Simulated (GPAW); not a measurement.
Set up this calculation in GPAW 26.7.0, as an ASE script.

```yaml
Task: band structure
Functional: PBEsol
Potentials_or_basis: PAW data sets generated in the run's folder for this functional
Cutoff: 600 eV
Basis: pw
k_mesh: 6 × 6 × 6
Occupations: fermi-dirac, width 0.05 eV
Spin: no spin polarisation
Maxiter: 150
Band_path: GXMGRX,MR
Band_points: 100
```

TlI:

```
CELL_PARAMETERS angstrom
4.19800 0.00000 0.00000
0.00000 4.19800 0.00000
0.00000 0.00000 4.19800
ATOMIC_POSITIONS crystal
Tl 0.00000 0.00000 0.00000
I 0.50000 0.50000 0.50000
```

The input as run:

run.py

```python
from ase import Atoms
from ase.dft.bandgap import bandgap
from ase.io import write
from ase.units import GPa
from gpaw import GPAW, PW, setup_paths

setup_paths.insert(0, '.')

atoms = Atoms(['Tl', 'I'],
              cell=[[4.198, 0.0, 0.0],
                    [0.0, 4.198, 0.0],
                    [0.0, 0.0, 4.198]],
              scaled_positions=[[0.0, 0.0, 0.0],
                                [0.5, 0.5, 0.5]],
              pbc=True)

calc = GPAW(mode=PW(600),
            xc='PBEsol',
            kpts={'size': (6, 6, 6), 'gamma': True},
            occupations={'name': 'fermi-dirac', 'width': 0.05},
            nbands=19,
            convergence={'density': 1e-05, 'energy': 1e-05},
            maxiter=150,
            txt='gpaw.txt')
atoms.calc = calc
energy = atoms.get_potential_energy()
forces = atoms.get_forces()
stress = atoms.get_stress()
calc.write('gs.gpw')
write('result.traj', atoms)
print(f'Energy: {energy:.6f} eV')
print('Forces (eV/A):')
print(forces.round(4))
print('Stress (GPa):', (stress / GPa).round(3))
print('Fermi level:', round(calc.get_fermi_level(), 4), 'eV')
print(f'Gap: {bandgap(calc)[0]:.4f} eV, direct: {bandgap(calc, direct=True)[0]:.4f} eV')

path = atoms.cell.bandpath('GXMGRX,MR', npoints=100, eps=1e-4)
bs_calc = calc.fixed_density(kpts=path, symmetry='off', nbands=33,
                             convergence={'bands': 'CBM+6.0', 'eigenstates': 1e-6}, txt='bands.txt')
bs = bs_calc.band_structure()
bs.write('bs.json')
print(f'Gap on the path: {bandgap(bs_calc)[0]:.4f} eV')
```

Potentials or basis: PAW data sets generated in the run's folder for this functional, pw.

Command:

```console
$ gpaw-setup -f PBEsol I Tl
$ OMP_NUM_THREADS=1 python run.py
```

Results of the run:

The pressure is -0.9 GPa, the band gap on the k mesh is 1.49 eV, indirect (least direct gap 1.82 eV) and the band gap along the path is 1.49 eV, indirect (least direct gap 1.82 eV).

Caveat: spin-orbit coupling is left out, which as a rule narrows the gap of such compounds by several tenths of an eV.

Wall time 2.6 min on 1 thread of Intel(R) Xeon(R) Processor @ 2.50GHz (Skylake/Cascade Lake) (shared host), peak memory 0.37 GiB.
